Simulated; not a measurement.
WO3:

```
W O
1.0
     7.29800    0.00000    0.00000
    -3.64900    6.32025    0.00000
     0.00000    0.00000    3.89900
W O
3 9
Direct
  0.00000 0.50000 0.00000
  0.50000 0.50000 0.00000
  0.50000 0.00000 0.00000
  0.42400 0.21200 0.00000
  0.21200 0.78800 0.00000
  0.78800 0.57600 0.00000
  0.57600 0.78800 0.00000
  0.78800 0.21200 0.00000
  0.21200 0.42400 0.00000
  0.00000 0.50000 0.50000
  0.50000 0.50000 0.50000
  0.50000 0.00000 0.50000
```

```yaml
Program: an electronic-structure code
Task: relaxation of cell and atoms
Functional: RPBE
Dispersion: D3(BJ)
Potentials_or_basis: built-in PAW
Cutoff: "420 eV (not typed: the program's choice for these potentials)"
k_mesh: 4 × 4 × 7
Occupations: fermi-dirac, width 0.05 eV
Spin: no spin polarisation
```

At the start: volume 14.99 Å³/atom.

Task: How do energy, volume and symmetry change on relaxing?

Result: It ends after 7 steps and the volume is 14.94 Å³/atom (-0.3 %); space group P6/mmm (No. 191, to 0.05 Å).

The path:
| step | energy change (eV) | largest force (eV/Å) | volume (Å³) |
| --- | --- | --- | --- |
| 1 | 0.0000 | 0.1208 | 179.84 |
| 2 | -0.2438 | 0.0531 | 179.16 |
| 3 | -0.2447 | 0.0041 | 179.31 |
| 4 | -0.2448 | 0.0000 | 179.29 |
| 5 | -0.2466 | 0.0001 | 179.29 |
| 6 | -0.2465 | 0.0001 | 179.32 |
| 7 | -0.2467 | 0.0001 | 179.32 |

Final structure:
```xyz
12
Lattice="7.3792 0.0000 0.0000 -3.6896 6.3906 0.0000 0.0000 0.0000 3.8025" Properties=species:S:1:pos:R:3 pbc="T T T"
W    -1.8448    3.1953    0.0000
W     1.8448    3.1953    0.0000
W     3.6896    0.0000    0.0000
O     2.3567    1.3606    0.0000
O    -1.3329    5.0300    0.0000
O     3.6896    3.6694    0.0000
O     1.3329    5.0300    0.0000
O     5.0226    1.3606    0.0000
O     0.0000    2.7213    0.0000
O    -1.8448    3.1953    1.9012
O     1.8448    3.1953    1.9012
O     3.6896    0.0000    1.9012
```

Caveat: the plane-wave basis is chosen anew once the cell has moved, so the energies of steps on either side of that aren't comparable; the pressure holds a Pulay correction of +0.5 GPa for the finite cutoff; the PAW data sets come from PBE, with cores solved anew for the run's functional, which leaves a small shift of forces and pressure.

The RPBE+D3(BJ) cell relaxation behind this (12 atoms in its input) took 20 s (wall time) on 4 threads of Arm Neoverse V2, with a peak memory of 0.62 GiB. The command was `dft run input.yaml --threads 4 --pin off --max-ram 11264MiB --backend cpu --events-out ev --progress --plain --runs-dir out`. The host was shared with other jobs. The program was a development build.
